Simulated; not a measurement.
Debugging a calculation of the elastic constants of Mo, space group Im-3m (unnamed code's Python interface).

`elastic_mo.py`
```python
# -*- coding: utf-8 -*-
from dataclasses import replace

import dft as az
import numpy as np


def main():
    vectors = np.array([
        [-1.57342, 1.57342, 1.57342],
        [1.57342, -1.57342, 1.57342],
        [1.57342, 1.57342, -1.57342],
    ])
    mo = az.Lattice.of(vectors).atom("Mo", (0.0, 0.0, 0.0))

    calculation = (
        mo.calculation()
        .functional("pbesol")
        .pseudopotentials("paw")
        .occupations(az.OccupationsMethod.GAUSSIAN, width=0.15)
        .scf(tolerance=1e-10)
        .basis(420)
        .kpoints(19, 19, 19)
    )
    rest = calculation.relax(cell=True, max_steps=30).run(threads=1).lattice
    relaxed = az.Crystal(lattice=az.Lattice.of(rest.cell_ang))
    for site in rest.sites:
        relaxed = relaxed.atom(site.symbol, site.position_frac)
    calculation = replace(calculation, crystal=relaxed)
    print("relaxed volume {:.3f} A^3".format(abs(np.linalg.det(rest.cell_ang))))
    outcome = calculation.elastic("relaxed-ion", amplitude=0.2).run(threads=1)
    elastic = outcome.elastic

    print(np.array2string(np.round(elastic.c_gpa, 1) + 0.0, suppress_small=True))
    print("Voigt stress of the unstrained cell (GPa, tension positive):", np.round(elastic.sigma0_gpa, 3) + 0.0)
    print("smallest eigenvalue of C:", round(elastic.stability.min_eigenvalue_gpa, 1), "GPa; tensor positive definite:", elastic.stability.min_eigenvalue_gpa > 0)
    if elastic.stability.min_eigenvalue_gpa > 0:
        m = elastic.moduli
        print(f"K = {m.k_hill_gpa:.1f}, G = {m.g_hill_gpa:.1f}, E = {m.youngs_gpa:.1f} GPa, Poisson ratio {m.poisson:.3f}, K/G = {m.k_hill_gpa / m.g_hill_gpa:.2f}")


if __name__ == "__main__":
    main()
```

```console
$ python elastic_mo.py
relaxed volume 15.323 A^3
Traceback (most recent call last):
  File "elastic_mo.py", line 43, in <module>
    main()
    ~~~~^^
  File "elastic_mo.py", line 31, in main
    outcome = calculation.elastic("relaxed-ion", amplitude=0.2).run(threads=1)
  ...
dft.RefusalError: invalid value for `elastic.amplitude`: must be finite and in (0, 0.1); got 0.2
$ echo $?
1
```
(Library frames cut from the traceback.)

Why does it end like this?

The fault: amplitude far too large. The change:

```diff
--- before
+++ after
@@ -30,3 +30,3 @@
     print("relaxed volume {:.3f} A^3".format(abs(np.linalg.det(rest.cell_ang))))
-    outcome = calculation.elastic("relaxed-ion", amplitude=0.2).run(threads=1)
+    outcome = calculation.elastic("relaxed-ion").run(threads=1)
     elastic = outcome.elastic
```

The mended script runs so:

```console
$ python elastic_mo.py
relaxed volume 15.323 A^3
[[491.3 173.  173.    0.    0.    0. ]
 [173.  491.3 173.    0.    0.    0. ]
 [173.  173.  491.3   0.    0.    0. ]
 [  0.    0.    0.  109.    0.    0. ]
 [  0.    0.    0.    0.  109.    0. ]
 [  0.    0.    0.    0.    0.  109. ]]
Voigt stress of the unstrained cell (GPa, tension positive): [-0.009 -0.009 -0.009  0.     0.     0.   ]
smallest eigenvalue of C: 109.0 GPa; tensor positive definite: True
K = 279.1, G = 126.9, E = 330.5 GPa, Poisson ratio 0.303, K/G = 2.20
```

Caveats:
- A positive definite tensor excludes instabilities under uniform strain alone; phonons elsewhere in the zone can still be imaginary.
- Shear constants of a metal converge slowly with the k-point mesh and can be wrong in sign on a coarse one; the constants belong to the cell that was strained.
- Timing: 100 s on 1 thread of Arm Neoverse N1 (shared host), peak memory 0.54 GiB.
